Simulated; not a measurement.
# SrHfO3: the cell at several levels of theory

Aim: relax SrHfO3 in the database structure with PBE, r2SCAN and PBEsol and see how far the functionals disagree on the cell.

Program: an electronic-structure code. PAW datasets, plane waves, zero pressure. No spin polarisation and no zero-point or thermal motion.

### Step 1. The structure to begin with

It is cubic, Pm-3m (No. 221); a = 4.141 Å in the conventional setting, 14.20 Å³ an atom. Near Sr stand 12 O at 2.93 Å; near Hf stand 6 O at 2.07 Å; near O stand 2 Hf at 2.07 Å and 4 Sr at 2.93 Å.

The structure in full:

```cif
data_structure
_symmetry_space_group_name_H-M 'Pm-3m'
_symmetry_Int_Tables_number 221
_cell_length_a 4.1412
_cell_length_b 4.1412
_cell_length_c 4.1412
_cell_angle_alpha 90.000
_cell_angle_beta 90.000
_cell_angle_gamma 90.000
_cell_volume 71.02
loop_
_atom_site_label
_atom_site_type_symbol
_atom_site_symmetry_multiplicity
_atom_site_Wyckoff_symbol
_atom_site_fract_x
_atom_site_fract_y
_atom_site_fract_z
_atom_site_occupancy
Sr1 Sr 1 b 0.50000 0.50000 0.50000 1
Hf1 Hf 1 a 0.00000 0.00000 0.00000 1
O1 O 3 d 0.00000 0.50000 0.00000 1
```

### Step 2. Relaxation with PBE

input.yaml reads:

```yaml
crystal:
  lattice:
    - [4.141206, 0.0, 0.0]
    - [0.0, 4.141206, 0.0]
    - [0.0, 0.0, 4.141206]
  atoms:
    - { symbol: Sr, position: [0.5, 0.5, 0.5] }
    - { symbol: Hf, position: [0.0, 0.0, 0.0] }
    - { symbol: O, position: [0.0, 0.5, 0.0] }
    - { symbol: O, position: [0.0, 0.0, 0.5] }
    - { symbol: O, position: [0.5, 0.0, 0.0] }
kpoints:
  mp_grid: { grid: [6, 6, 6] }
hamiltonian:
  xc: pbe
scf:
  occupations: { method: fermi_dirac, width: 0.02 }
relax:
  f_tol: 0.005
  cell: {}
```

Run with:

```sh
$ dft run input.yaml --threads 4 --pin off --max-ram 6451MiB --backend cpu --events-out ev --progress --plain --runs-dir out
```

What it wrote, cut to the lines that bear on the results:

```text
Warning: RAYON_NUM_THREADS=4 ignored (pool sized by the plan → 4); use --threads N
[...]
Pseudopotentials: kind: paw
Pseudopotential: Sr, paw, valence charge 10, recommended cutoff 420 eV (normal), Sr.paw
Pseudopotential: Hf, paw, valence charge 26, recommended cutoff 420 eV (normal), Hf.paw
Pseudopotential: O, paw, valence charge 6, recommended cutoff 420 eV (normal), O.paw
Functional definition: PBE
[...]
Crystal: 5 atoms, lattice volume = 71.020 Å³
Basis set: ecut = 420 eV, 1357 PW (Γ), exchange–correlation on 60×60×60 points (8 copies of the dense FFT grid, shifted against one another)
Bands: 33, of which v1, the nominal top of the filled ones, is band 27 counted from 1 (26 counted from 0)
Symmetry: 48 space group operations
Space group: Pm-3m (ITA 221), of the structure as read, at distance tolerance 4.1e-5 Å
k-points: 20 of 216
[...]
SCF iter   1: F=—  HF=-20976.937064 eV  |F-HF|=—  |Δ(HF+E_count)|=         —  Δρ=1.25e-3  dr2=1.20e-3  ethr=1.77e-3  ⟨swp⟩=8.1  Hψ=3011  notcnv=0
[...]
relax step   1: F+E_penalty+E_count = -20976.94252698 eV  Δ(F+E_penalty+E_count) = +0.000e0 eV  max|allowed force component| = 9.558e-30 eV/Å  Δτ_max = 0.0000 Å  P = +1.073 GPa  Ω = 71.020 Å³  (7 SCF iters, dr2 threshold 1.00e-7 eV, accepted)
[...]
SCF converged after 7 iterations
Free energy (F): -20976.944018 eV
[...]
E sigma→0 (E₀):  -20976.944018 eV
Fermi energy:    12.511963 eV
[...]
--- Forces (eV/Å), atoms counted from 1 ---
  atom   1  Sr     0.00000000     0.00000000    -0.00000000
  atom   2  Hf     0.00000000    -0.00000000     0.00000000
  atom   3  O      0.00000000    -0.00000000    -0.00000000
  atom   4  O      0.00000000    -0.00000000    -0.00000000
  atom   5  O      0.00000000     0.00000000     0.00000000
[...]
--- Stress (GPa, compression-positive) ---
        0.036866       0.000000       0.000000
        0.000000       0.036866       0.000000
        0.000000       0.000000       0.036866
  P = ⅓ Tr σ = 0.0369 GPa (0.369 kbar)
--- Relaxed structure (3 steps of the walk, 3 accepted, 1 SCFs on fresh bases) ---
  F+E_penalty+E_count = -20976.94401780 eV   max|allowed force component| = 4.545e-30 eV/Å   (the final SCF, on the basis selected at the relaxed cell)
  cell:  # Å, volume = 71.4776 Å³
    - [4.150081491907926, 1.6049416203226964e-34, 6.419766481290786e-35]
    - [-9.62964972193618e-35, 4.150081491907926, 1.6049416203226965e-35]
    - [6.419766481290786e-35, 1.6049416203226965e-35, 4.150081491907926]
  atoms:
    - { symbol: Sr, position: [0.5, 0.5, 0.5] }
    - { symbol: Hf, position: [1.2111067555040935e-37, 9.08330066809156e-38, 6.05553377966618e-39] }
    - { symbol: O, position: [-2.7249902004549844e-37, 0.5, -2.422213511469951e-38] }
    - { symbol: O, position: [-1.5138834447200523e-37, 6.055533778878058e-38, 0.5] }
    - { symbol: O, position: [0.5, 3.0277668893532665e-38, -2.422213511514018e-38] }
```

It took 1.3 s on 4 threads of AMD EPYC 9R45 (Zen 5), shared host; peak memory 0.47 GiB.

Ionic steps:

```
step  energy change (meV/atom)  largest force (eV/Å)  pressure (GPa)  volume (Å³/atom)
   1                       0.0                0.0000            1.07            14.204
   2                       0.2                0.0000           -0.43            14.333
   3                       0.0                0.0000            0.00            14.296
   4                      -0.3                0.0000            0.04            14.296
```

Step 4 solves the same cell on a plane-wave basis chosen anew, so the energy can jump there without a move.

The table lists every geometry solved, with passes on a fresh basis, whose energies don't compare exactly with the rows above.

|  | before | after | change |
| --- | --- | --- | --- |
| a (Å) | 4.141 | 4.150 | +0.21 % |
| volume (Å³/atom) | 14.204 | 14.296 | +0.64 % |
| shortest distance (Å) | 2.071 | 2.075 | +0.21 % |
| space group | Pm-3m | Pm-3m | same |

### Step 3. Relaxation with r2SCAN

Start: the result of step 2.

Edit input.yaml of step 2 so:

```diff
@@ -2,5 +2,5 @@
   lattice:
-    - [4.141206, 0.0, 0.0]
-    - [0.0, 4.141206, 0.0]
-    - [0.0, 0.0, 4.141206]
+    - [4.1500814919, 0.0, 0.0]
+    - [0.0, 4.1500814919, 0.0]
+    - [0.0, 0.0, 4.1500814919]
   atoms:
@@ -14,3 +14,3 @@
 hamiltonian:
-  xc: pbe
+  xc: r2scan
 scf:
```

Run with:

```sh
$ dft run input.yaml --threads 4 --pin off --max-ram 6451MiB --backend cpu --events-out ev --progress --plain --runs-dir out
```

What it wrote:

```text
Warning: RAYON_NUM_THREADS=4 ignored (pool sized by the plan → 4); use --threads N
Engine: dft, x86_64-unknown-linux-gnu
[... 1 set-up line as earlier in the session ...]
Pseudopotential: Sr, paw, valence charge 10, recommended cutoff 500 eV (meta_gga), Sr.paw
Pseudopotential: Hf, paw, valence charge 26, recommended cutoff 500 eV (meta_gga), Hf.paw
Pseudopotential: O, paw, valence charge 6, recommended cutoff 500 eV (meta_gga), O.paw
Functional definition: r2SCAN
  parameter k0 = 0.174
  parameter k1 = 0.065
  parameter a1 = 4.9479
  exchange = r2scan_x(k0 = k0, k1 = k1, a1 = a1)
  correlation = r2scan_c
Crystal: 5 atoms, lattice volume = 71.478 Å³
Basis set: ecut = 500 eV, 1839 PW (Γ), exchange–correlation on 128×128×128 points (64 copies of the dense FFT grid, shifted against one another)
Bands: 33, of which v1, the nominal top of the filled ones, is band 27 counted from 1 (26 counted from 0)
[... 1 set-up line as earlier in the session ...]
Space group: Pm-3m (ITA 221), of the structure as read, at distance tolerance 4.2e-5 Å
k-points: 20 of 216
Non-local potential: Sr, projectors of the file, l = 0: 3, l = 1: 2, l = 2: 2
Non-local potential: Hf, projectors of the file, l = 0: 3, l = 1: 2, l = 2: 2, l = 3: 3
Non-local potential: O, projectors of the file, l = 0: 2, l = 1: 2, l = 2: 1
PAW form: soft (Blöchl's): semilocal exchange-correlation on the pseudo side does not see the compensation charge
PAW frozen core: Sr, regenerated for the run's functional (the file was generated under x = pbe(κ = 0.804, μ = 0.2195149727645171), c = pbe(β = 0.06672455060314922))
PAW frozen core: Hf, regenerated for the run's functional (the file was generated under x = pbe(κ = 0.804, μ = 0.2195149727645171), c = pbe(β = 0.06672455060314922))
PAW frozen core: O, regenerated for the run's functional (the file was generated under x = pbe(κ = 0.804, μ = 0.2195149727645171), c = pbe(β = 0.06672455060314922))
PAW one-centre angular grid: Sr, 302 points (default); XC on 160 Gauss nodes
PAW one-centre angular grid: Hf, 974 points (default); XC on 160 Gauss nodes
PAW one-centre angular grid: O, 302 points (default); XC on 160 Gauss nodes
Initial density: superposition of atomic densities (neutral atoms: chi_scale 0, normalization atom), corrected by the library's trained network
Initial wavefunctions: pseudopotential atomic-orbital guess
Functional: x = r2scan, c = r2scan; τ floored in thin density (d = 2e-4 eV/Å³)
SCF iter   1: F=—  HF=-21004.082475 eV  |F-HF|=—  |Δ(HF+E_count)|=         —  Δρ=9.01e-3  dr2=6.08e-2  dr2_τ=2.35e-1  ethr=1.77e-3  ⟨swp⟩=8.1  Hψ=3042  notcnv=0
preconditioner: auto → Resta (q_TF=auto, 2.604 Å⁻¹)  ε∞=3.9  [insulator: Δε(μ)=4.443 eV  Ē_g=18.121 eV  σ=0.020 eV  W_gap=1.00  n_scr=18 (ndim 8)  ℏωp=31.1 eV  f_vac=0.019  D(μ)=0.00/eV (n_scr^D=0)  ε∞_Penn≈3.9]
SCF iter   2: F=—  HF=-21004.178967 eV  |F-HF|=—  |Δ(HF+E_count)|=   9.65e-2  Δρ=4.49e-3  dr2=8.32e-3  dr2_τ=2.35e-3  ethr=1.13e-4  ⟨swp⟩=2.9  Hψ=1484  notcnv=0  defer=33
SCF iter   3: F=—  HF=-21004.178410 eV  |F-HF|=—  |Δ(HF+E_count)|=   5.57e-4  Δρ=2.70e-3  dr2=2.57e-3  dr2_τ=3.64e-4  ethr=1.54e-5  ⟨swp⟩=2.0  Hψ=1034  notcnv=0  defer=33
SCF iter   4: F=—  HF=-21004.178226 eV  |F-HF|=—  |Δ(HF+E_count)|=   1.83e-4  Δρ=6.02e-4  dr2=3.27e-4  dr2_τ=6.80e-5  ethr=4.76e-6  ⟨swp⟩=2.2  Hψ=1079  notcnv=0  defer=33
SCF iter   5: F=—  HF=-21004.178156 eV  |F-HF|=—  |Δ(HF+E_count)|=   7.08e-5  Δρ=2.28e-4  dr2=2.05e-5  dr2_τ=2.70e-6  ethr=6.06e-7  ⟨swp⟩=2.0  Hψ=1060  notcnv=0  defer=33
SCF iter   6: F=—  HF=-21004.178143 eV  |F-HF|=—  |Δ(HF+E_count)|=   1.29e-5  Δρ=5.99e-5  dr2=1.92e-6  dr2_τ=4.56e-7  ethr=3.79e-8  ⟨swp⟩=2.0  Hψ=1151  notcnv=0  defer=33
SCF iter   7: F=-21004.178143 eV  HF=-21004.178143 eV  |F-HF|=1.31e-8  |Δ(HF+E_count)|=   5.43e-9  Δρ=1.13e-5  dr2=4.86e-8  dr2_τ=7.92e-9  ethr=1.85e-10  ⟨swp⟩=4.0  Hψ=3076  notcnv=0
SCF 1 converged in 7 iterations: F = -21004.178143 eV  dr2 = 4.86e-8
relax step   1: F+E_penalty+E_count = -21004.17814270 eV  Δ(F+E_penalty+E_count) = +0.000e0 eV  max|allowed force component| = 6.978e-30 eV/Å  Δτ_max = 0.0000 Å  P = -3.851 GPa  Ω = 71.478 Å³  (7 SCF iters, dr2 threshold 1.00e-7 eV, accepted)
Crystal: 5 atoms, lattice volume = 69.148 Å³
Basis set: ecut = 500 eV, 1791 PW (Γ), exchange–correlation on 128×128×128 points (64 copies of the dense FFT grid, shifted against one another)
Initial density: handed on by an earlier stage of this run
Initial wavefunctions: those handed on with the density
iter 1 solved again at ethr=1.46e-5 eV; its pass at ethr=3.10e-3 eV (dr2=7.90e-3 eV) is discarded
SCF iter   1: F=—  HF=-21004.161085 eV  |F-HF|=—  |Δ(HF+E_count)|=         —  Δρ=3.05e-3  dr2=8.45e-3  dr2_τ=4.51e-2  ethr=1.46e-5  ⟨swp⟩=2.0  Hψ=3428  notcnv=0
preconditioner: auto → Resta (q_TF=auto, 2.618 Å⁻¹)  ε∞=4.0  [insulator: Δε(μ)=4.341 eV  Ē_g=18.096 eV  σ=0.020 eV  W_gap=1.00  n_scr=18 (ndim 8)  ℏωp=31.6 eV  f_vac=0.015  D(μ)=0.00/eV (n_scr^D=0)  ε∞_Penn≈4.0]
SCF iter   2: F=—  HF=-21004.195969 eV  |F-HF|=—  |Δ(HF+E_count)|=   3.49e-2  Δρ=1.67e-3  dr2=2.11e-3  dr2_τ=8.20e-5  ethr=1.46e-5  ⟨swp⟩=2.9  Hψ=1351  notcnv=0
SCF iter   3: F=—  HF=-21004.195764 eV  |F-HF|=—  |Δ(HF+E_count)|=   2.06e-4  Δρ=8.88e-4  dr2=5.69e-4  dr2_τ=6.52e-5  ethr=3.91e-6  ⟨swp⟩=2.2  Hψ=1215  notcnv=0
SCF iter   4: F=—  HF=-21004.195334 eV  |F-HF|=—  |Δ(HF+E_count)|=   4.30e-4  Δρ=2.36e-4  dr2=3.63e-5  dr2_τ=4.47e-6  ethr=1.05e-6  ⟨swp⟩=2.0  Hψ=1169  notcnv=0
SCF iter   5: F=—  HF=-21004.195349 eV  |F-HF|=—  |Δ(HF+E_count)|=   1.53e-5  Δρ=8.32e-5  dr2=4.94e-6  dr2_τ=9.36e-7  ethr=6.72e-8  ⟨swp⟩=2.0  Hψ=1175  notcnv=0
SCF iter   6: F=—  HF=-21004.195351 eV  |F-HF|=—  |Δ(HF+E_count)|=   1.23e-6  Δρ=9.95e-5  dr2=4.57e-6  dr2_τ=7.39e-7  ethr=9.15e-9  ⟨swp⟩=2.0  Hψ=1200  notcnv=0
SCF iter   7: F=-21004.195350 eV  HF=-21004.195350 eV  |F-HF|=1.50e-8  |Δ(HF+E_count)|=   8.87e-7  Δρ=6.22e-6  dr2=2.98e-8  dr2_τ=7.98e-9  ethr=9.26e-10  ⟨swp⟩=3.2  Hψ=2913  notcnv=0
SCF 2 converged in 7 iterations: F = -21004.195350 eV  dr2 = 2.98e-8
relax step   2: F+E_penalty+E_count = -21004.19534979 eV  Δ(F+E_penalty+E_count) = -1.721e-2 eV  max|allowed force component| = 2.976e-30 eV/Å  Δτ_max = 0.0000 Å  P = +1.761 GPa  Ω = 69.148 Å³  energy of the carried Pulay correction = +8.143e-4 eV  (7 SCF iters, dr2 threshold 5.00e-7 eV, accepted)
Crystal: 5 atoms, lattice volume = 69.862 Å³
iter 1 solved again at ethr=2.31e-6 eV; its pass at ethr=3.10e-3 eV (dr2=1.25e-3 eV) is discarded
SCF iter   1: F=—  HF=-21004.195226 eV  |F-HF|=—  |Δ(HF+E_count)|=         —  Δρ=9.60e-4  dr2=8.47e-4  dr2_τ=4.46e-3  ethr=2.31e-6  ⟨swp⟩=2.0  Hψ=3333  notcnv=0
preconditioner: auto → Resta (q_TF=auto, 2.614 Å⁻¹)  ε∞=4.1  [insulator: Δε(μ)=4.384 eV  Ē_g=17.977 eV  σ=0.020 eV  W_gap=1.00  n_scr=18 (ndim 8)  ℏωp=31.4 eV  f_vac=0.022  D(μ)=0.00/eV (n_scr^D=0)  ε∞_Penn≈4.1]
SCF iter   2: F=—  HF=-21004.198906 eV  |F-HF|=—  |Δ(HF+E_count)|=   3.68e-3  Δρ=5.32e-4  dr2=2.20e-4  dr2_τ=7.71e-6  ethr=1.57e-6  ⟨swp⟩=2.1  Hψ=1322  notcnv=0
SCF iter   3: F=—  HF=-21004.198883 eV  |F-HF|=—  |Δ(HF+E_count)|=   2.32e-5  Δρ=2.98e-4  dr2=6.23e-5  dr2_τ=7.11e-6  ethr=4.08e-7  ⟨swp⟩=2.0  Hψ=1095  notcnv=0
SCF iter   4: F=—  HF=-21004.198839 eV  |F-HF|=—  |Δ(HF+E_count)|=   4.45e-5  Δρ=8.01e-5  dr2=3.90e-6  dr2_τ=5.08e-7  ethr=1.15e-7  ⟨swp⟩=2.0  Hψ=1168  notcnv=0
SCF iter   5: F=—  HF=-21004.198840 eV  |F-HF|=—  |Δ(HF+E_count)|=   1.44e-6  Δρ=2.92e-5  dr2=6.33e-7  dr2_τ=1.05e-7  ethr=7.23e-9  ⟨swp⟩=2.0  Hψ=1178  notcnv=0
SCF iter   6: F=-21004.198840 eV  HF=-21004.198840 eV  |F-HF|=3.14e-7  |Δ(HF+E_count)|=   3.59e-8  Δρ=3.29e-5  dr2=4.87e-7  dr2_τ=7.66e-8  ethr=9.26e-10  ⟨swp⟩=5.0  Hψ=2486  notcnv=0
SCF 3 converged in 6 iterations: F = -21004.198840 eV  dr2 = 4.87e-7
relax step   3: F+E_penalty+E_count = -21004.19883969 eV  Δ(F+E_penalty+E_count) = -3.490e-3 eV  max|allowed force component| = 1.042e-29 eV/Å  Δτ_max = 0.0000 Å  P = -0.066 GPa  Ω = 69.862 Å³  energy of the carried Pulay correction = +5.617e-4 eV  (6 SCF iters, dr2 threshold 5.00e-7 eV, accepted)
Crystal: 5 atoms, lattice volume = 69.836 Å³
iter 1 solved again at ethr=4.30e-9 eV; its pass at ethr=3.10e-3 eV (dr2=2.32e-6 eV) is discarded
SCF iter   1: F=—  HF=-21004.198850 eV  |F-HF|=—  |Δ(HF+E_count)|=         —  Δρ=5.61e-5  dr2=1.69e-6  dr2_τ=6.48e-6  ethr=4.30e-9  ⟨swp⟩=2.2  Hψ=3194  notcnv=0
preconditioner: auto → Resta (q_TF=auto, 2.614 Å⁻¹)  ε∞=4.0  [insulator: Δε(μ)=4.371 eV  Ē_g=18.001 eV  σ=0.020 eV  W_gap=1.00  n_scr=18 (ndim 8)  ℏωp=31.4 eV  f_vac=0.022  D(μ)=0.00/eV (n_scr^D=0)  ε∞_Penn≈4.0]
SCF iter   2: F=—  HF=-21004.198855 eV  |F-HF|=—  |Δ(HF+E_count)|=   4.97e-6  Δρ=2.07e-5  dr2=2.66e-7  dr2_τ=2.83e-8  ethr=3.13e-9  ⟨swp⟩=2.0  Hψ=1200  notcnv=0
SCF iter   3: F=—  HF=-21004.198855 eV  |F-HF|=—  |Δ(HF+E_count)|=   5.35e-8  Δρ=7.28e-6  dr2=3.52e-8  dr2_τ=2.16e-9  ethr=4.93e-10  ⟨swp⟩=3.0  Hψ=1215  notcnv=0
SCF iter   4: F=-21004.198855 eV  HF=-21004.198855 eV  |F-HF|=3.33e-9  |Δ(HF+E_count)|=   1.14e-8  Δρ=2.08e-6  dr2=1.89e-9  dr2_τ=1.22e-9  ethr=2.05e-11  ⟨swp⟩=5.0  Hψ=2499  notcnv=0
SCF 4 converged in 4 iterations: F = -21004.198855 eV  dr2 = 1.89e-9
relax step   4: F+E_penalty+E_count = -21004.19885464 eV  Δ(F+E_penalty+E_count) = -1.496e-5 eV  max|allowed force component| = 9.414e-30 eV/Å  Δτ_max = 0.0000 Å  P = -0.001 GPa  Ω = 69.836 Å³  energy of the carried Pulay correction = +5.709e-4 eV  (4 SCF iters, dr2 threshold 1.11e-8 eV, accepted)
Initial wavefunctions: pseudopotential atomic-orbital guess (no wavefunctions were taken with the density)
iter 1 solved again at ethr=1.84e-6 eV; its pass at ethr=3.10e-3 eV (dr2=9.95e-4 eV) is discarded
SCF iter   1: F=—  HF=-21004.198215 eV  |F-HF|=—  |Δ(HF+E_count)|=         —  Δρ=6.35e-5  dr2=2.63e-7  dr2_τ=1.16e-6  ethr=1.84e-6  ⟨swp⟩=3.1  Hψ=4650  notcnv=0
eigensolver tolerance schedule: the retry pair's looser diagonalisation over-reported the residual by 3788.24 of it (diagonalisation noise at an unbounded share of the residual, at the tolerance the schedule requests for it); recorded, not acted on — ethr = c·dr2/N_el stays at c = 1.0e-1
preconditioner: auto → Resta (q_TF=auto, 2.614 Å⁻¹)  ε∞=4.0  [insulator: Δε(μ)=4.371 eV  Ē_g=18.000 eV  σ=0.020 eV  W_gap=1.00  n_scr=18 (ndim 8)  ℏωp=31.4 eV  f_vac=0.020  D(μ)=0.00/eV (n_scr^D=0)  ε∞_Penn≈4.0]
SCF iter   2: F=—  HF=-21004.198215 eV  |F-HF|=—  |Δ(HF+E_count)|=   8.23e-7  Δρ=3.37e-5  dr2=7.72e-8  dr2_τ=9.57e-8  ethr=4.86e-10  ⟨swp⟩=3.4  Hψ=1724  notcnv=0
SCF iter   3: F=—  HF=-21004.198215 eV  |F-HF|=—  |Δ(HF+E_count)|=   1.71e-7  Δρ=3.52e-6  dr2=2.65e-9  dr2_τ=6.44e-9  ethr=1.43e-10  ⟨swp⟩=2.0  Hψ=1104  notcnv=0
SCF iter   4: F=—  HF=-21004.198215 eV  |F-HF|=—  |Δ(HF+E_count)|=  6.55e-11  Δρ=1.06e-6  dr2=4.56e-10  dr2_τ=6.02e-10  ethr=4.91e-12  ⟨swp⟩=2.0  Hψ=1200  notcnv=0
SCF iter   5: F=—  HF=-21004.198215 eV  |F-HF|=—  |Δ(HF+E_count)|=  6.91e-11  Δρ=5.49e-7  dr2=1.13e-10  dr2_τ=5.98e-11  ethr=1.00e-12  ⟨swp⟩=2.2  Hψ=942  notcnv=0
SCF iter   6: F=-21004.198215 eV  HF=-21004.198215 eV  |F-HF|=2.18e-11  |Δ(HF+E_count)|=  3.64e-12  Δρ=2.36e-7  dr2=2.27e-11  dr2_τ=2.42e-11  ethr=1.00e-12  ⟨swp⟩=5.0  Hψ=2490  notcnv=0
SCF 5 converged in 6 iterations: F = -21004.198215 eV  dr2 = 2.27e-11
relax step   5: F+E_penalty+E_count = -21004.19821471 eV  Δ(F+E_penalty+E_count) = +6.399e-4 eV  max|allowed force component| = 8.257e-30 eV/Å  Δτ_max = 0.0000 Å  P = +0.007 GPa  Ω = 69.836 Å³  stress off target by 7.07e-3 GPa  SCF on the basis re-selected at this cell (its energy is not comparable with the rows above)  (6 SCF iters)
basis re-selected at this cell: Δ(F+E_penalty+E_count) = +6.399e-4 eV, ΔP = +0.008 GPa vs the last step (what re-selecting the basis moved, of the pressure what is left beyond the Pulay correction that the steps carried, after the strain that the cell walked since its last selection, with what the two solves' SCF thresholds leave and, on support functions, any second-order correction that the steps lacked; it is no measure of the basis error at this ecutwfc). This SCF's stress stands 7.07e-3 GPa from its target on what of the cell is left free (relax.cell.stress_tol is 5.00e-2 GPa) and its largest allowed force component is 8.26e-30 eV/Å (relax.f_tol is 5.00e-3 eV/Å): within both
SCF converged after 6 iterations
Free energy (F): -21004.198215 eV
Harris-Foulkes:  -21004.198215 eV  (|F-HF|=2.18e-11)
Internal energy: -21004.198215 eV  (E = F + TS)
E sigma→0 (E₀):  -21004.198215 eV
Fermi energy:    12.786328 eV
--- Per-component energies (eV) ---
  E_band       = -161.971459
  E_kinetic    = 1198.361266
  E_local      = -8268.677323  (includes V_loc(G=0)·N_el)
  E_nonlocal   = -903.109120
  E_hartree    = 3645.762699
  E_xc         = -669.999981
  E_vxc        = -791.960126  (∫ρ·V_xc dr)
  E_paw        = -10148.758212  (= ΣΔE_a)
  E_vpaw       = 1267.435030  (= ΣTr[D̂ρ^β])
  E_aug_tail   = 0.003117  (compensation charges beyond the density's cutoff)
  E_vtau       = 44.450306  (kinetic-family band-sum trace: ∫τ·v_τ [+ j·A + Jᵃ·Aᵃ] dr)
  E_ewald      = -5857.860324
  E_core_change = 0.079663  (= ΣΔE_core)
  E_smearing   = -0.000000  (= −TS)
  E_closure    = -0.000000  (closes the sum)
  Σ components = -21004.198215   (vs F -21004.198215, Δ=0.00e0)
--- Forces (eV/Å), atoms counted from 1 ---
  atom   1  Sr    -0.00000000    -0.00000000    -0.00000000
  atom   2  Hf    -0.00000000     0.00000000    -0.00000000
  atom   3  O      0.00000000    -0.00000000    -0.00000000
  atom   4  O     -0.00000000     0.00000000     0.00000000
  atom   5  O     -0.00000000    -0.00000000     0.00000000
  max |Σ_I F_I| component: 2.18e-29 eV/Å
--- Stress (GPa, compression-positive) ---
        0.007068       0.000000      -0.000000
        0.000000       0.007068      -0.000000
        0.000000      -0.000000       0.007068
  P = ⅓ Tr σ = 0.0071 GPa (0.071 kbar)
--- Relaxed structure (4 steps of the walk, 4 accepted, 1 SCFs on fresh bases) ---
  F+E_penalty+E_count = -21004.19821471 eV   max|allowed force component| = 8.257e-30 eV/Å   (the final SCF, on the basis selected at the relaxed cell)
  cell:  # Å, volume = 69.8358 Å³
    - [4.118060914292742, 8.225325804153818e-35, -6.419766481290786e-35]
    - [8.225325804153818e-35, 4.118060914292742, 0.0]
    - [-9.62964972193618e-35, 0.0, 4.118060914292742]
  atoms:
    - { symbol: Sr, position: [0.49999999999999994, 0.49999999999999994, 0.49999999999999994] }
    - { symbol: Hf, position: [2.1269892962316977e-36, -1.981967298763643e-36, 4.834066582356978e-38] }
    - { symbol: O, position: [1.1601759797673649e-36, 0.49999999999999994, -9.184726506487037e-37] }
    - { symbol: O, position: [4.0606159291761084e-36, -1.4985606405309683e-36, 0.49999999999999994] }
    - { symbol: O, position: [0.49999999999999994, 1.401879308883816e-36, -6.767693215282177e-37] }
```

It took 3.2 s on 4 threads of AMD EPYC 9R45 (Zen 5), shared host; peak memory 0.63 GiB.

Ionic steps:

```
step  energy change (meV/atom)  largest force (eV/Å)  pressure (GPa)  volume (Å³/atom)
   1                       0.0                0.0000           -3.85            14.296
   2                      -3.4                0.0000            1.76            13.830
   3                      -4.1                0.0000           -0.07            13.972
   4                      -4.1                0.0000            0.00            13.967
   5                      -4.0                0.0000            0.01            13.967
```

Step 5 solves the same cell on a plane-wave basis chosen anew, so the energy can jump there without a move.

The table lists every geometry solved, with passes on a fresh basis, whose energies don't compare exactly with the rows above.

|  | before | after | change |
| --- | --- | --- | --- |
| a (Å) | 4.150 | 4.118 | -0.77 % |
| volume (Å³/atom) | 14.296 | 13.967 | -2.30 % |
| shortest distance (Å) | 2.075 | 2.059 | -0.77 % |
| space group | Pm-3m | Pm-3m | same |

(Continued in part 2 of 2.)
